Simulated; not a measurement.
# LaOF (R-3m): exact exchange against the cheap answer (a further series)

How far do hybrid functionals move LaOF (R-3m) from its cheap description, and at what price?

Computed with an electronic-structure code (DFT at several levels, plane waves, PAW, unless a step's input says otherwise).

1 further run of the same task is left out (set aside as unsound or not needed).

### 1 The system as given

The structure is trigonal, space group R-3m (No. 166). The conventional cell has a = 4.048 Å, b = 4.048 Å, c = 20.273 Å, α = 90.00°, β = 90.00°, γ = 120.00°. La (site symmetry 3m) has 4 O at 2.40 to 2.42 Å and 4 F at 2.58 to 2.62 Å as nearest neighbours. Around O (site symmetry 3m) lie 4 La at 2.40 to 2.42 Å. F (site symmetry 3m) has 4 La at 2.58 to 2.62 Å as nearest neighbours.

Structure file:

```cif
data_structure
_symmetry_space_group_name_H-M 'P 1'
_symmetry_Int_Tables_number 1
_cell_length_a 7.1502
_cell_length_b 7.1502
_cell_length_c 7.1502
_cell_angle_alpha 32.885
_cell_angle_beta 32.885
_cell_angle_gamma 32.885
_cell_volume 95.88
loop_
_atom_site_label
_atom_site_type_symbol
_atom_site_fract_x
_atom_site_fract_y
_atom_site_fract_z
_atom_site_occupancy
La1 La 0.24152 0.24152 0.24152 1
La2 La 0.75848 0.75848 0.75848 1
O1 O 0.12311 0.12311 0.12311 1
O2 O 0.87689 0.87689 0.87689 1
F1 F 0.37098 0.37098 0.37098 1
F2 F 0.62902 0.62902 0.62902 1
```

At PBE, an earlier run found 1.52 GPa for this cell of 15.981 Å³/atom (8×8×8 mesh), gap on the mesh 4.33 eV.

All runs below keep this geometry.

Levels to run, all on a 4×4×4 mesh: HSE06 form (screening 0.15 Å⁻¹); HSE06 form (fraction 0.45, screening 0.3 Å⁻¹). Hardware: 8 threads of Arm Neoverse V1, shared host.

An earlier series ran PBE on this mesh: volume 15.981 Å³/atom, pressure 1.52 GPa, mesh gap 4.58 eV.

### 2 HSE06 form (screening 0.15 Å⁻¹)

input.yaml

```yaml
crystal:
  lattice:
    - [2.0238728806, 1.1684835524, 6.7575044534]
    - [-2.0238728806, 1.1684835524, 6.7575044534]
    - [0.0, -2.3369671048, 6.7575044534]
  atoms:
    - { symbol: La, position: [0.2415203403, 0.2415203403, 0.2415203403] }
    - { symbol: La, position: [0.7584796597, 0.7584796597, 0.7584796597] }
    - { symbol: O, position: [0.1231081846, 0.1231081846, 0.1231081846] }
    - { symbol: O, position: [0.8768918154, 0.8768918154, 0.8768918154] }
    - { symbol: F, position: [0.3709821434, 0.3709821434, 0.3709821434] }
    - { symbol: F, position: [0.6290178566, 0.6290178566, 0.6290178566] }
basis:
  ecutwfc: 420
  ecutrho_ratio: 4
kpoints:
  mp_grid: { grid: [4, 4, 4] }
hamiltonian:
  xc: { preset: hse06, exx: { coeff: 0.25, omega: 0.15 } }
scf:
  occupations: { method: gaussian, width: 0.05 }
  n_extra_bands: 15
output:
  forces: true
  stress: true
  eigenvalues: true
  populations: true
  hubbard: { sites: [{ species: La, l: f }] }
  dos: { projected: true, de: 0.02 }
```

Launch:

```console
$ dft run input.yaml --threads 8 --pin off --max-ram 12288MiB --backend cpu --events-out ev --progress --plain --runs-dir out
```

Standard output:

```text
Warning: output.stress: scf.convergence.dr2_threshold = 1e-7 eV (the SCF's general default) is looser than the 6e-10 eV advised for a printed stress (1e-10 eV for each atom of the cell: 6). What an SCF threshold leaves in a stress goes as its square root, and in the free energy as the threshold itself, and one threshold admits the most on a small cell: of the crystals measured, under no hybrid functional and no lock of the moments, on runs that ended without the residual-converged pass, on stresses that held no estimate of that error, the worst erred by over 100 MPa in a component at 1e-7 eV an atom and by under 5 at 1e-10. Set scf.convergence.dr2_threshold to 6e-10 eV or tighter. The threshold is an SCF's pass mark: one that does not reach it within its budget of iterations ends unconverged, or closes short of it on a stop that the run arms, and scf.convergence.dr2_threshold's page says what that costs each kind of run
Warning: output.stress: scf.exx.energy_threshold = 1e-6 eV is looser than the 6e-8 eV advised for a stress under a hybrid functional (1e-8 eV for each atom of the cell: 6). Every SCF of the exchange loop can meet its threshold on dr2 while the loop round them stops early: no threshold on dr2 bounds what that leaves in the stress. Set scf.exx.energy_threshold to 6e-8 eV or tighter. The threshold is the loop's pass mark: a loop that does not reach it within its budget of cycles ends unconverged, and scf.exx.energy_threshold's page has the law
Warning: RAYON_NUM_THREADS=8 ignored (pool sized by the plan → 8); use --threads N
basis.fft_grid_basis auto: the FFT boxes are laid along the combinations [[1, 0, -1], [0, 1, -1], [0, 0, 1]] of the cell's own vectors, 4.048, 4.048 and 7.150 Å long. The dense box has 30×30×48 points. Along the cell's own vectors, as sized, it would have 48×48×48, 2.56 times as many. Of the 12 symmetry operations that the crystal satisfies within crystal.symmetry.tolerance (time reversal apart; of a slab, those that keep its plane) the dense box along the cell's own vectors carries 12, and the one as laid loses 8 of those. basis.fft_grid_basis: typed keeps the cell's own vectors: state it where this run's energies or levels are differenced outside the engine with another run's, or held beside a run that keeps those vectors.
La: projections on atomic orbitals take those of the free atom [Kr 4d10] 4f0 5s2 5p6 5d1 6s2, of charge +0.00 (hamiltonian.pseudopotentials.projection_atoms); the dataset's partial waves leave at most 1.9e-5 of an orbital's norm unspanned inside its sphere
scf.n_extra_bands = 15 over 24 filled bands (N_el = 48.0): the run solves 39 bands
Engine: dft, aarch64-unknown-linux-gnu
Pseudopotentials: kind: paw
Pseudopotential: La, paw, valence charge 11, recommended cutoff 420 eV (normal), La.paw
Pseudopotential: O, paw, valence charge 6, recommended cutoff 420 eV (normal), O.paw
Pseudopotential: F, paw, valence charge 7, recommended cutoff 420 eV (normal), F.paw
Functional definition: unnamed
  parameter a_1 = 0.25
  parameter omega_1 = 0.15/angstrom
  exchange = pbe_x + (-a_1)*pbe_x_sr(omega_1) + a_1*exact_x_sr(omega_1)
  correlation = pbe_c
Crystal: 6 atoms, lattice volume = 95.883 Å³
Basis set: ecut = 420 eV, 1889 PW (Γ), FFT grids on a1−a3, a2−a3, a3, exchange–correlation on 60×60×96 points (8 copies of the dense FFT grid, shifted against one another)
Bands: 39, of which v1, the nominal top of the filled ones, is band 24 counted from 1 (23 counted from 0)
Symmetry: 12 space group operations
Space group: R-3m (ITA 166), of the structure as read, at distance tolerance 4.6e-5 Å
k-points: 13 of 64
Non-local potential: La, projectors of the file, l = 0: 3, l = 1: 2, l = 2: 2, l = 3: 3
Non-local potential: O, projectors of the file, l = 0: 2, l = 1: 2, l = 2: 1
Non-local potential: F, projectors of the file, l = 0: 2, l = 1: 2, l = 2: 1
PAW form: soft (Blöchl's): semilocal exchange-correlation on the pseudo side does not see the compensation charge
PAW frozen core: La, regenerated for the run's functional, and the local potential with it (the file was generated under x = pbe(κ = 0.804, μ = 0.2195149727645171), c = pbe(β = 0.06672455060314922))
PAW frozen core: O, regenerated for the run's functional, and the local potential with it (the file was generated under x = pbe(κ = 0.804, μ = 0.2195149727645171), c = pbe(β = 0.06672455060314922))
PAW frozen core: F, regenerated for the run's functional, and the local potential with it (the file was generated under x = pbe(κ = 0.804, μ = 0.2195149727645171), c = pbe(β = 0.06672455060314922))
PAW one-centre angular grid: La, 590 points (default); XC on 96 Gauss nodes
PAW one-centre angular grid: O, 110 points (default); XC on 96 Gauss nodes
PAW one-centre angular grid: F, 110 points (default); XC on 64 Gauss nodes
Initial density: superposition of atomic densities (neutral atoms: chi_scale 0, normalization atom), corrected by the library's trained network
Initial wavefunctions: pseudopotential atomic-orbital guess
Functional: x = pbe(κ = 0.804, μ = 0.2195149727645171), c = pbe(β = 0.06672455060314922), warm-up for x = pbe(κ = 0.804, μ = 0.2195149727645171) + 0.25 (exact − pbe) at short range (hse, ω = 0.15 Å⁻¹), c = pbe(β = 0.06672455060314922)
SCF iter   1: F=—  HF=-15264.359348 eV  |F-HF|=—  |Δ(HF+E_count)|=         —  Δρ=1.79e-3  dr2=1.51e-3  ethr=1.77e-3  ⟨swp⟩=2.0  Hψ=3225  notcnv=0
preconditioner: auto → none  [insulator: Δε(μ)=4.602 eV  Ē_g=13.657 eV  σ=0.050 eV  W_gap=1.00  n_scr=28 (ndim 8)  ℏωp=25.2 eV  f_vac=0.072  D(μ)=0.00/eV (n_scr^D=0)]
SCF iter   2: F=-15264.361937 eV  HF=-15264.361813 eV  |F-HF|=1.24e-4  |Δ(HF+E_count)|=   2.46e-3  Δρ=1.14e-3  dr2=6.64e-4  ethr=3.14e-6  ⟨swp⟩=4.5  Hψ=1600  notcnv=0
SCF 1 stopped early in 2 iterations: F = -15264.361937 eV  dr2 = 6.64e-4
Initial density: handed on by an earlier stage of this run
Initial wavefunctions: those handed on with the density
Functional: x = pbe(κ = 0.804, μ = 0.2195149727645171) + 0.25 (exact − pbe) at short range (hse, ω = 0.15 Å⁻¹), c = pbe(β = 0.06672455060314922)
Exchange kernel: α = 0.2500, screened, ω = 0.1500 Å⁻¹, Wigner–Seitz truncation, v(0) = 1883.3633 eV·Å³, q-mesh 4×4×4, nearest image of the exchange supercell L = 16.19 Å, pair-density grid 24×24×48, without the augmentation charges, whose exchange is taken in its separable form by FFT convolution over the k-point mesh (the finest that the files' search goes to), smooth part of the exact exchange by density-matrix convolution
Frozen-core exchange: fock
SCF iter   1: F=—  HF=-15273.012317 eV  |F-HF|=—  |Δ(HF+E_count)|=         —  Δρ=1.16e-2  dr2=2.13e-1  ethr=1.38e-5  ⟨swp⟩=12.5  Hψ=3154  notcnv=0
preconditioner: auto → none  [insulator: Δε(μ)=6.712 eV  Ē_g=17.908 eV  σ=0.050 eV  W_gap=1.00  n_scr=28 (ndim 8)  ℏωp=25.2 eV  f_vac=0.071  D(μ)=0.00/eV (n_scr^D=0)]
SCF iter   2: F=—  HF=-15272.951534 eV  |F-HF|=—  |Δ(HF+E_count)|=   6.08e-2  Δρ=9.89e-3  dr2=6.85e-2  ethr=1.38e-5  ⟨swp⟩=10.8  Hψ=2440  notcnv=0
SCF iter   3: F=—  HF=-15272.937600 eV  |F-HF|=—  |Δ(HF+E_count)|=   1.39e-2  Δρ=2.46e-3  dr2=7.93e-3  ethr=1.38e-5  ⟨swp⟩=5.0  Hψ=1552  notcnv=0
SCF iter   4: F=—  HF=-15272.971241 eV  |F-HF|=—  |Δ(HF+E_count)|=   3.36e-2  Δρ=2.08e-3  dr2=5.08e-3  ethr=8.43e-6  ⟨swp⟩=5.1  Hψ=1870  notcnv=0
iter 5 solved again at ethr=3.88e-7 eV; its pass at ethr=8.43e-6 eV (dr2=1.86e-4 eV) is discarded
SCF iter   5: F=—  HF=-15272.969648 eV  |F-HF|=—  |Δ(HF+E_count)|=   1.59e-3  Δρ=5.01e-4  dr2=2.34e-4  ethr=3.88e-7  ⟨swp⟩=2.9  Hψ=2148  notcnv=0
SCF iter   6: F=—  HF=-15272.970138 eV  |F-HF|=—  |Δ(HF+E_count)|=   4.90e-4  Δρ=4.17e-4  dr2=1.33e-4  ethr=3.88e-7  ⟨swp⟩=5.0  Hψ=1774  notcnv=0
SCF iter   7: F=-15272.970098 eV  HF=-15272.970102 eV  |F-HF|=3.84e-6  |Δ(HF+E_count)|=   3.64e-5  Δρ=6.26e-5  dr2=6.03e-6  ethr=2.72e-7  ⟨swp⟩=3.2  Hψ=903  notcnv=0
SCF 2 stopped early in 7 iterations: F = -15272.970098 eV  dr2 = 6.03e-6
  Residual-converged pass: ⟨swp⟩=5.0  Hψ=1530  notcnv=0  max |occ|·‖R‖ = 6.5e-6 eV (tolerance 6.7e-6 eV)  dr2=4.26e-6  dr2_onsite=1.66e-7  max |Δocc| = 0.0e0
hybrid outer 1: dexx = +3.713e-2 eV, tail = 8.95e-5 eV
Exchange kernel: α = 0.2500, screened, ω = 0.1500 Å⁻¹, Wigner–Seitz truncation, v(0) = 1883.3633 eV·Å³, q-mesh 4×4×4, nearest image of the exchange supercell L = 16.19 Å, pair-density grid 24×24×48, without the augmentation charges, whose exchange is taken in its separable form by FFT convolution over the k-point mesh (the finest that the files' search goes to), smooth part of the exact exchange by density-matrix convolution
Frozen-core exchange: fock
SCF iter   1: F=—  HF=-15272.968638 eV  |F-HF|=—  |Δ(HF+E_count)|=         —  Δρ=1.57e-4  dr2=2.70e-5  ethr=9.33e-7  ⟨swp⟩=7.4  Hψ=1908  notcnv=0
preconditioner: auto → none  [insulator: Δε(μ)=6.498 eV  Ē_g=17.391 eV  σ=0.050 eV  W_gap=1.00  n_scr=28 (ndim 8)  ℏωp=25.2 eV  f_vac=0.077  D(μ)=0.00/eV (n_scr^D=0)]
SCF iter   2: F=—  HF=-15272.968630 eV  |F-HF|=—  |Δ(HF+E_count)|=   7.46e-6  Δρ=3.52e-5  dr2=7.87e-7  ethr=5.53e-8  ⟨swp⟩=4.0  Hψ=989  notcnv=0
SCF iter   3: F=—  HF=-15272.968633 eV  |F-HF|=—  |Δ(HF+E_count)|=   2.80e-6  Δρ=1.74e-5  dr2=2.30e-7  ethr=1.10e-9  ⟨swp⟩=6.0  Hψ=1999  notcnv=0  defer=3
SCF iter   4: F=—  HF=-15272.968633 eV  |F-HF|=—  |Δ(HF+E_count)|=   6.39e-8  Δρ=4.78e-6  dr2=1.32e-8  ethr=4.60e-10  ⟨swp⟩=3.4  Hψ=980  notcnv=0
SCF iter   5: F=—  HF=-15272.968633 eV  |F-HF|=—  |Δ(HF+E_count)|=   7.00e-8  Δρ=4.33e-6  dr2=1.45e-8  ethr=1.68e-11  ⟨swp⟩=8.2  Hψ=2469  notcnv=0  defer=68  reapply=3
SCF iter   6: F=-15272.968633 eV  HF=-15272.968633 eV  |F-HF|=2.55e-11  |Δ(HF+E_count)|=   4.15e-9  Δρ=3.22e-7  dr2=1.31e-10  ethr=1.68e-11  ⟨swp⟩=4.9  Hψ=1219  notcnv=0
SCF 3 converged in 6 iterations: F = -15272.968633 eV  dr2 = 1.31e-10
  Residual-converged pass: ⟨swp⟩=3.2  Hψ=1083  notcnv=0  max |occ|·‖R‖ = 7.1e-7 eV (tolerance 7.7e-7 eV)  dr2=1.44e-10  dr2_onsite=3.92e-12  max |Δocc| = 0.0e0
hybrid outer 2: dexx = +3.128e-6 eV, tail = 3.80e-8 eV, Δε = 6.08e-3 eV (about 1.42e-4 eV left of the loop's levels), ΔF = 5.21e-3 eV/Å (tail 8.51e-4)
hybrid SCF converged: 2 outer / 13 inner (+2 warm-up), last move |dexx| = 3.13e-6 eV, tail = 3.80e-8 eV
Stability not checked: this state was not tested for a lower state beside it, because the functional holds exact exchange (a hybrid, or Hartree-Fock), whose exchange loop this test does not read (fock_operator; see scf.lower_state_search)
Free energy (F): -15272.968633 eV
Frozen-core exchange: fock
Harris-Foulkes:  -15272.968633 eV  (|F-HF|=2.55e-11)
Internal energy: -15272.968633 eV  (E = F + TS)
E sigma→0 (E₀):  -15272.968633 eV
Fermi energy:    10.265173 eV
--- Per-component energies (eV) ---
  E_band       = -180.452795
  E_kinetic    = 1156.225687
  E_local      = -2446.463576  (includes V_loc(G=0)·N_el)
  E_nonlocal   = 426.588611
  E_hartree    = 902.226080
  E_xc         = -469.616556
  E_vxc        = -548.325993  (∫ρ·V_xc dr)
  E_exx        = -142.201245  (= α·E_x^exact, valence–valence)
  E_paw        = -11537.091927  (= ΣΔE_a)
  E_vpaw       = -288.536113  (= ΣTr[D̂ρ^β])
  E_aug_tail   = 0.008951  (compensation charges beyond the density's cutoff)
  E_ewald      = -3162.190289
  E_core_change = -0.454368  (= ΣΔE_core)
  E_smearing   = -0.000000  (= −TS)
  E_closure    = -0.000001  (closes the sum)
  Σ components = -15272.968633   (vs F -15272.968633, Δ=-1.82e-12)
--- Forces (eV/Å), atoms counted from 1 ---
  atom   1  La     0.00000000    -0.00000000    -0.11218560
  atom   2  La     0.00000000     0.00000000     0.11218560
  atom   3  O      0.00000000    -0.00000000    -0.01112467
  atom   4  O      0.00000000     0.00000000     0.01112467
  atom   5  F      0.00000000     0.00000000    -0.00852711
  atom   6  F      0.00000000    -0.00000000     0.00852711
  max |Σ_I F_I| component: 0.00e0 eV/Å
--- Stress (GPa, compression-positive) ---
       -0.719982       0.000000       0.000000
        0.000000      -0.719982      -0.000000
        0.000000      -0.000000      -0.793681
  P = ⅓ Tr σ = -0.7445 GPa (-7.445 kbar)
--- Band table (eV; the first three rows and the last of 13) ---
  k-point 0: bands = ["-24.5919", "-24.3885", "-17.1490", "-16.7873", "-10.7206", "-9.7276", "-6.9839", "-6.9839", "-6.7562", "-6.7562", "-6.7287", "-5.9308", "2.1452", "2.2973", "2.2973", "2.9797", "2.9797", "3.3186", "5.6693", "5.6694", "5.6694", "5.8821", "5.8821", "6.7132", "13.8259", "14.8931", "14.8947", "14.8947", "15.3730", "15.3730", "15.5017", "15.6563", "15.6563", "15.8318", "15.8318", "15.9363", "15.9576", "16.0255", "16.0508"]
  k-point 1: bands = ["-24.5005", "-24.3526", "-17.1532", "-16.8964", "-10.9868", "-10.4056", "-7.1097", "-6.9596", "-6.9041", "-6.7528", "-6.3215", "-5.6578", "2.3846", "2.4829", "2.6114", "3.2068", "3.2521", "3.2885", "5.3182", "5.7017", "5.8001", "6.0348", "6.2902", "6.6855", "13.9201", "14.7758", "15.0412", "15.2806", "15.4426", "15.5640", "15.6389", "15.6839", "15.7178", "15.8124", "15.8205", "15.8929", "15.9129", "15.9616", "15.9817"]
  k-point 2: bands = ["-24.3761", "-24.3462", "-17.1398", "-17.0300", "-11.1503", "-10.9903", "-7.2279", "-7.1236", "-7.0455", "-6.7787", "-5.8596", "-5.3918", "2.4636", "2.6485", "2.7998", "3.1882", "3.4220", "3.5144", "5.4415", "5.7187", "5.8551", "6.5064", "6.6555", "6.7544", "13.7644", "14.3359", "15.2566", "15.5030", "15.5432", "15.6001", "15.6356", "15.6677", "15.6810", "15.7407", "15.8479", "15.9312", "15.9460", "16.0020", "16.0332"]
  k-point 12: bands = ["-24.5359", "-24.4482", "-17.1342", "-16.7876", "-10.7473", "-9.7301", "-6.9360", "-6.9360", "-6.8084", "-6.8084", "-6.5947", "-6.0846", "2.4172", "2.4342", "2.4342", "2.8794", "2.8794", "3.3626", "5.3607", "5.6363", "5.6363", "5.8418", "5.8418", "6.5142", "14.2775", "14.8801", "14.8801", "15.3420", "15.3420", "15.4550", "15.7097", "15.7097", "15.7113", "15.8644", "15.8644", "15.8791", "15.9391", "15.9549", "16.0364"]
--- Löwdin populations: 6 sites ---
  site symbol       q [e]
     0     La      9.8183
     1     La      9.8183
     2      O      6.6448
     3      O      6.6448
     4      F      7.4769
     5      F      7.4769
  spilling = 0.002501 (of n_electrons = 48.000000)
--- Occupation matrices: 2 shells (Löwdin-built; ε = 2.00e-2, provisional) ---
  La0 f_4F: site group C3v (3m)
  La0 f_4F -      Tr n = 0.1105  λ = 0.012 0.012 0.013 0.013 0.013 0.014 0.034  [6× xz2 0.17 E(0.67) | z3 0.58 A1(1.00)]
  La1 f_4F: site group C3v (3m)
  La1 f_4F -      Tr n = 0.1105  λ = 0.012 0.012 0.013 0.013 0.013 0.014 0.034  [6× xz2 0.17 E(0.67) | z3 0.58 A1(1.00)]
  Tr n, λ and their labels are of the run-group-symmetrised matrices; stabiliser: 24 of 24 elements of G0×{1,Θ} (closed), max defect 1.9e-16 at τ = 4.2e-3
```

Wall time 14 s (8 threads of Arm Neoverse V1, shared host); peak memory 1.8 GiB.

In short: volume 15.981 Å³/atom, pressure -0.74 GPa, mesh gap 6.50 eV.

States per cell in windows of 1 eV (zero at the valence-band top), total and by projection:

```
from  to  total  F 2p  La 4f  O 2p  La 5d
  -6  -5   0.00  0.00   0.00  0.00   0.00
  -5  -4   6.07  5.14   0.04  0.15   0.50
  -4  -3   5.93  5.29   0.04  0.16   0.28
  -3  -2   0.00  0.00   0.00  0.00   0.00
  -2  -1   6.41  0.37   0.14  4.61   0.91
  -1   0   5.59  0.19   0.17  4.56   0.38
   0   1   0.00  0.00   0.00  0.00   0.00
   1   2   0.00  0.00   0.00  0.00   0.00
   2   3   0.00  0.00   0.00  0.00   0.00
   3   4   0.00  0.00   0.00  0.00   0.00
   4   5   0.00  0.00   0.00  0.00   0.00
   5   6   0.00  0.00   0.00  0.00   0.00
   6   7   1.73  0.04   0.29  0.17   1.11
   7   8   2.56  0.08   0.61  0.09   1.53
```

(Continued in part 2 of 2.)
